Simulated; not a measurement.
# InSe: properties at the relaxed cell

Aim: for InSe, see how the gap depends on the functional.

The COD entry's cell or inner coordinates are ideal or old and differ from later refinements, so a difference from it is no clean test against experiment.

Method: DFT PBEsol, scalar-relativistic, plane waves, PAW.

1 further run of the same task is left out (set aside as unsound or not needed).

**1. Starting point**

It takes space group R3m (No. 160, trigonal). Conventional cell: a = 4.009 Å, b = 4.009 Å, c = 25.289 Å, α = 90.00°, β = 90.00°, γ = 120.00°. Around In (site symmetry 3m) lie 3 Se at 2.64 Å and 1 In at 2.78 Å. Se (site symmetry 3m) is surrounded by 3 In at 2.64 Å.

As a file:

```
CELL_PARAMETERS angstrom
2.00445 1.15727 8.42960
-2.00445 1.15727 8.42960
0.00000 -2.31454 8.42960
ATOMIC_POSITIONS crystal
In 0.00077 0.00077 0.00077
In 0.11057 0.11057 0.11057
Se 0.61693 0.61693 0.61693
Se 0.82773 0.82773 0.82773
```

It is the result of an earlier relaxation at this level (volume 29.33 Å³/atom; gap on the mesh: 0.37 eV).

**2. Level of theory: PBEsol with spin-orbit coupling**

File input.yaml:

```yaml
crystal:
  lattice:
    - [2.004454618, 1.1572724133, 8.4295996907]
    - [-2.004454618, 1.1572724133, 8.4295996907]
    - [0.0, -2.3145448266, 8.4295996907]
  atoms:
    - { symbol: In, position: [0.0007716448, 0.0007716448, 0.0007716448] }
    - { symbol: In, position: [0.1105681899, 0.1105681899, 0.1105681899] }
    - { symbol: Se, position: [0.6169296245, 0.6169296245, 0.6169296245] }
    - { symbol: Se, position: [0.8277305408, 0.8277305408, 0.8277305408] }
basis:
  ecutwfc: 420
kpoints:
  mp_grid: { grid: [12, 12, 12] }
  band_path:
    path:
      - [[0.0, 0.0, 0.0], [-0.5, -0.5, -0.5], [-0.5, -0.17923177, -0.82076823]]
      - [[-0.17923177, 0.17923177, -0.5], [0.0, 0.0, -0.5], [0.0, 0.0, 0.0], [0.0, 0.33961588, -0.33961588]]
      - [[-0.33961588, 0.0, -0.66038412], [-0.5, 0.0, -0.5], [0.0, 0.0, 0.0]]
    npoints: 10
hamiltonian:
  xc: pbesol
scf:
  occupations: { method: gaussian, width: 0.02 }
output:
  forces: true
  stress: true
  eigenvalues: true
  populations: true
  dos: { projected: true, de: 0.02 }
  bader: false
  write_density: true
  write_potential: true
  elf: true
  volumetric_format: npy
magnetization:
  noncollinear: true
  spin_orbit: true
```

Command:

```
dft run input.yaml --threads 4 --pin off --max-ram 10240MiB --backend cpu --events-out ev --progress --plain --runs-dir out
```

**3. Seeking the band edges over the whole zone (PBEsol with spin-orbit coupling)**

File input.yaml:

```yaml
crystal:
  lattice:
    - [2.004454618, 1.1572724133, 8.4295996907]
    - [-2.004454618, 1.1572724133, 8.4295996907]
    - [0.0, -2.3145448266, 8.4295996907]
  atoms:
    - { symbol: In, position: [0.0007716448, 0.0007716448, 0.0007716448] }
    - { symbol: In, position: [0.1105681899, 0.1105681899, 0.1105681899] }
    - { symbol: Se, position: [0.6169296245, 0.6169296245, 0.6169296245] }
    - { symbol: Se, position: [0.8277305408, 0.8277305408, 0.8277305408] }
basis:
  ecutwfc: 420
kpoints:
  mp_grid: { grid: [12, 12, 12] }
  band_path: { path: [VBM, CBM], npoints: 2 }
hamiltonian:
  xc: pbesol
scf:
  occupations: { method: gaussian, width: 0.02 }
output:
  forces: false
  stress: false
  eigenvalues: true
magnetization:
  noncollinear: true
  spin_orbit: true
checkpoint:
  read: start.run
  write: ck
  compress: false
  write_wavefunctions: false
  write_every: 100000
```

**4. Levels beside the edges (PBEsol with spin-orbit coupling)**

Changes to input.yaml since step 3:

```diff
@@ -14,3 +14,2 @@
   mp_grid: { grid: [12, 12, 12] }
-  band_path: { path: [VBM, CBM], npoints: 2 }
 hamiltonian:
@@ -23,2 +22,35 @@
   eigenvalues: true
+  eigenstates:
+    kpoints:
+      - [0.494792, -0.5, -0.494792]
+      - [0.501172377, -0.506380377, -0.494792]
+      - [0.488411623, -0.493619623, -0.494792]
+      - [0.498475713, -0.496316287, -0.502159425]
+      - [0.491108287, -0.503683713, -0.487424575]
+      - [0.521624249, -0.473167751, -0.467959751]
+      - [0.467959751, -0.526832249, -0.521624249]
+      - [0.501908386, -0.50190683, -0.500001556]
+      - [0.487675614, -0.49809317, -0.489582444]
+      - [0.518276873, -0.485538343, -0.475818735]
+      - [0.471307127, -0.514461657, -0.513765265]
+      - [0.516370043, -0.478421957, -0.481028291]
+      - [0.473213957, -0.521578043, -0.508555709]
+      - [0.516094111, -0.486065314, -0.483553979]
+      - [0.473489889, -0.513934686, -0.506030021]
+      - [0.5, 0.5, 0.5]
+      - [0.506380377, 0.493619623, 0.5]
+      - [0.493619623, 0.506380377, 0.5]
+      - [0.503683713, 0.503683713, 0.492632575]
+      - [0.496316287, 0.496316287, 0.507367425]
+      - [0.526832249, 0.526832249, 0.526832249]
+      - [0.473167751, 0.473167751, 0.473167751]
+      - [0.507116386, 0.49809317, 0.494790444]
+      - [0.492883614, 0.50190683, 0.505209556]
+      - [0.523484873, 0.514461657, 0.518973265]
+      - [0.476515127, 0.485538343, 0.481026735]
+      - [0.521578043, 0.521578043, 0.513763709]
+      - [0.478421957, 0.478421957, 0.486236291]
+      - [0.521302111, 0.513934686, 0.511238021]
+      - [0.478697889, 0.486065314, 0.488761979]
+    e_range: [-1.843308, 1.843308]
 magnetization:
```

(Steps that only read results are left out.)

**Question.** What will these runs give? Wanted: gap; gap over the zone; valence top, conduction bottom; hole masses; electron masses.

As calculated:

| quantity | value |
| --- | --- |
| gap (PBEsol with spin-orbit coupling) | 0.34 eV, direct on the path |
| gap over the zone (PBEsol with spin-orbit coupling) | 0.34 eV, indirect |
| valence top, conduction bottom (fractional k) (PBEsol with spin-orbit coupling) | (0.495, -0.500, -0.495), (0.500, 0.500, 0.500) |
| hole masses (PBEsol with spin-orbit coupling) | 0.04 to 4.24 m0 along the directions sampled, bands without a fitted extremum left out |
| electron masses (PBEsol with spin-orbit coupling) | 0.05 to 0.13 m0 along the directions sampled |

The gap runs from 0.34 eV with PBEsol with spin-orbit coupling to 0.37 eV with PBEsol. Spin-orbit coupling moves it by -0.03 eV. For PBEsol: A measured gap of InSe is 1.34 eV (an exciton energy, a little under the gap; 10 K; “The Interaction of Hydrogen with the van der Waals Crystal γ-InSe”, 2020, pmc:7321205); the calculated 0.37 eV misses it by -0.97 eV. 2 values of this kind are on record (1.25 to 1.34 eV); this one was drawn at random, those with a stated uncertainty first. It is a Kohn-Sham gap, without temperature or zero-point motion. Semilocal functionals usually fall short of measured gaps. The other levels miss it by -1.00 eV (PBEsol with spin-orbit coupling).

**Sources of the measured values.**

From “The Interaction of Hydrogen with the van der Waals Crystal γ-InSe”, 2020, pmc:7321205, for a bulk crystal of InSe at 10 K: band gap 1.34 ± 0.002 eV (an exciton energy, a little under the gap).

Run times: 3 of the runs behind this (inputs of 4 atoms) took 2.5 to 4.8 min of wall time each, on 4 threads of Intel Xeon at 2.5 GHz (Skylake/Cascade Lake). Among them: PBEsol single point with spin-orbit coupling, 4.8 min. The hosts were shared, and the program was a development build.
